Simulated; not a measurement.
**AgAu: equation of state with PBEsol**

AgAu:

```
CELL_PARAMETERS angstrom
1.45759 0.84154 4.73064
-1.45759 0.84154 4.73064
0.00000 -1.68308 4.73064
ATOMIC_POSITIONS crystal
Au 0.50000 0.50000 0.50000
Ag 0.00000 0.00000 0.00000
```

The cell comes from a database or a generator and needn't be the stable form of this composition.

* Program: an electronic-structure code
* Task: equation of state
* Functional: PBEsol
* Potentials or basis: all-electron LAPW, scalar-relativistic
* Basis error allowed: 0.0005 eV/atom
* k mesh: 11 × 11 × 11
* Occupations: fermi-dirac, width 0.05 eV
* Spin: no spin polarisation

```
Equilibrium volume                        : 16.79 Å³/atom
Bulk modulus at fixed shape and positions : 146 GPa
Pressure derivative of the bulk modulus   : 5.8
```

Energy against volume, from the lowest point:
| volume (Å³/atom) | energy (meV/atom) |
| --- | --- |
| 16.364 | 5.11 |
| 16.712 | 0.00 |
| 17.060 | 1.71 |
| 17.408 | 9.36 |
| 17.756 | 22.14 |
| 18.104 | 39.38 |
| 18.453 | 60.47 |

All runs of the series together: 6.4 min on 1 thread of Intel(R) Xeon(R) Platinum 8488C (Sapphire Rapids) (shared host).

Caveat: the cell was scaled at fixed shape and fractional positions, which overstates the stiffness of a crystal with free parameters, most of all of layers and chains. Spin-orbit coupling is left out, which matters for the levels of Au.
